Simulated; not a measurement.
A plane-wave DFT run (scalar-relativistic PAW potentials unless the input names others): input and command.

```yaml
crystal:
  lattice:
    - [3.8091201174, 0.0, 0.0]
    - [-1.9045600587, 3.2987947877, 0.0]
    - [0.0, 0.0, 7.2020852271]
  atoms:
    - { symbol: Ti, position: [0.0, 0.0, 0.0] }
    - { symbol: Ti, position: [0.0, 0.0, 0.5] }
    - { symbol: Te, position: [0.3333333333, 0.6666666667, 0.25] }
    - { symbol: Te, position: [0.6666666667, 0.3333333333, 0.75] }
basis:
  ecutwfc: 500
kpoints:
  mp_grid: { grid: [12, 12, 8] }
hamiltonian:
  xc: r2scan
scf:
  occupations: { method: gaussian, width: 0.1 }
  convergence: { dr2_threshold: 1.0e-14 }
  max_iter: 100
output:
  forces: true
  eigenvalues: true
  stress: true
```

```bash
dft run input.yaml --threads 1 --pin off --max-ram 2560MiB --backend cpu --events-out ev --progress --plain --runs-dir out
```

Abridged log:
```
Basis set: ecut = 500 eV, 2253 PW (Γ), exchange–correlation on 120×120×216 points (64 copies of the dense FFT grid, shifted against one another)
Bands: 34, of which v1, the nominal top of the filled ones, is band 28 counted from 1 (27 counted from 0)
Symmetry: 24 space group operations
k-points: 95 of 1152
SCF iter   1: F=—  HF=-19001.021037 eV  |F-HF|=—  |Δ(HF+E_count)|=         —  Δρ=1.51e-2  dr2=2.88e-1  dr2_τ=2.27e-2  ethr=1.77e-3  ⟨swp⟩=5.9  Hψ=13259  notcnv=0
SCF iter   2: F=—  HF=-19001.073480 eV  |F-HF|=—  |Δ(HF+E_count)|=   5.24e-2  Δρ=3.52e-3  dr2=8.36e-3  dr2_τ=4.13e-3  ethr=5.13e-4  ⟨swp⟩=3.2  Hψ=6328  notcnv=0  defer=82
SCF iter   3: F=—  HF=-19001.077054 eV  |F-HF|=—  |Δ(HF+E_count)|=   3.57e-3  Δρ=2.26e-3  dr2=3.64e-3  dr2_τ=3.23e-4  ethr=1.49e-5  ⟨swp⟩=2.2  Hψ=4112  notcnv=0  defer=82
SCF iter   4: F=—  HF=-19001.079303 eV  |F-HF|=—  |Δ(HF+E_count)|=   2.25e-3  Δρ=3.36e-4  dr2=9.07e-5  dr2_τ=4.80e-6  ethr=6.51e-6  ⟨swp⟩=2.0  Hψ=5156  notcnv=0  defer=82
SCF iter   5: F=—  HF=-19001.079379 eV  |F-HF|=—  |Δ(HF+E_count)|=   7.57e-5  Δρ=9.95e-5  dr2=1.37e-5  dr2_τ=4.48e-7  ethr=1.62e-7  ⟨swp⟩=2.0  Hψ=5819  notcnv=0  defer=82
SCF iter   6: F=—  HF=-19001.079385 eV  |F-HF|=—  |Δ(HF+E_count)|=   6.13e-6  Δρ=3.16e-5  dr2=1.07e-6  dr2_τ=1.77e-8  ethr=2.45e-8  ⟨swp⟩=2.0  Hψ=4115  notcnv=0  defer=82
SCF iter   7: F=—  HF=-19001.079388 eV  |F-HF|=—  |Δ(HF+E_count)|=   2.74e-6  Δρ=1.60e-5  dr2=3.35e-7  dr2_τ=7.63e-9  ethr=1.91e-9  ⟨swp⟩=2.0  Hψ=4143  notcnv=0  defer=82
SCF iter   8: F=—  HF=-19001.079388 eV  |F-HF|=—  |Δ(HF+E_count)|=   8.51e-8  Δρ=3.69e-6  dr2=1.15e-8  dr2_τ=4.04e-10  ethr=5.97e-10  ⟨swp⟩=2.0  Hψ=4408  notcnv=0  defer=82
SCF iter   9: F=—  HF=-19001.079388 eV  |F-HF|=—  |Δ(HF+E_count)|=   4.29e-9  Δρ=1.03e-6  dr2=9.69e-10  dr2_τ=3.70e-11  ethr=2.05e-11  ⟨swp⟩=3.0  Hψ=5919  notcnv=0  defer=82
SCF iter  10: F=—  HF=-19001.079388 eV  |F-HF|=—  |Δ(HF+E_count)|=  7.53e-10  Δρ=3.74e-7  dr2=9.20e-11  dr2_τ=4.52e-12  ethr=1.73e-12  ⟨swp⟩=2.0  Hψ=4149  notcnv=0  defer=82
SCF iter  11: F=—  HF=-19001.079388 eV  |F-HF|=—  |Δ(HF+E_count)|=  1.38e-10  Δρ=1.04e-7  dr2=1.12e-11  dr2_τ=1.06e-13  ethr=1.64e-13 (applied; sched 1.00e-12)  ⟨swp⟩=2.4  Hψ=5118  notcnv=0  defer=82
SCF iter  12: F=—  HF=-19001.079388 eV  |F-HF|=—  |Δ(HF+E_count)|=  2.55e-11  Δρ=2.43e-8  dr2=7.37e-13  dr2_τ=1.56e-14  ethr=2.00e-14 (applied; sched 1.00e-12)  ⟨swp⟩=2.1  Hψ=4324  notcnv=0  defer=82
SCF iter  13: F=—  HF=-19001.079388 eV  |F-HF|=—  |Δ(HF+E_count)|=  1.09e-11  Δρ=8.16e-9  dr2=6.48e-14  dr2_τ=1.85e-15  ethr=1.32e-15 (applied; sched 1.00e-12)  ⟨swp⟩=2.1  Hψ=4193  notcnv=0  defer=82
SCF iter  14: F=—  HF=-19001.079388 eV  |F-HF|=—  |Δ(HF+E_count)|=  1.09e-11  Δρ=3.77e-9  dr2=1.99e-14  dr2_τ=6.06e-16  ethr=1.00e-12  ⟨swp⟩=8.3  Hψ=11812  notcnv=0
SCF iter  15: F=-19001.079388 eV  HF=-19001.079388 eV  |F-HF|=3.64e-12  |Δ(HF+E_count)|=  3.64e-12  Δρ=8.81e-10  dr2=9.72e-16  dr2_τ=1.17e-17  ethr=1.00e-12  ⟨swp⟩=3.7  Hψ=7902  notcnv=0
SCF 1 converged in 15 iterations: F = -19001.079388 eV  dr2 = 9.72e-16
SCF converged after 15 iterations
Free energy (F): -19001.079388 eV
Harris-Foulkes:  -19001.079388 eV  (|F-HF|=3.64e-12)
Internal energy: -19001.059718 eV  (E = F + TS)
E sigma→0 (E₀):  -19001.069553 eV
Entropy (-TS):   -0.019670 eV (-4.918 meV/atom)
Fermi energy:    12.937896 eV
--- Forces (eV/Å), atoms counted from 1 ---
  atom   1  Ti     0.00000000     0.00000000     0.00000000
  atom   2  Ti     0.00000000     0.00000000     0.00000000
  atom   3  Te     0.00000000     0.00000000     0.00000000
  atom   4  Te     0.00000000     0.00000000     0.00000000
--- Stress (GPa, compression-positive) ---
       -4.384501       0.000000       0.000000
        0.000000      -4.384501       0.000000
        0.000000       0.000000      -4.376441
  P = ⅓ Tr σ = -4.3818 GPa (-43.818 kbar)
```

One setting here is needlessly strict: a threshold far tighter than needed (scf.convergence.dr2_threshold: not typed → 1e-14). It leaves the result as it was and can only cost iterations: the run converged in 15 SCF iterations with an energy at zero smearing within 0.01 meV/atom of the reference's, pressure -4.38 GPa, largest force 0.000 eV/Å, no gap on the mesh. A reference run on usual settings, whose relaxation ended at this geometry, converged, and the end of its own relaxation has pressure -4.38 GPa, largest force 0.000 eV/Å, no gap on the mesh (its cell was held, or driven to that pressure on purpose).

It took 67 s on 1 thread of Arm Neoverse V1 (shared host), peak memory 0.74 GiB.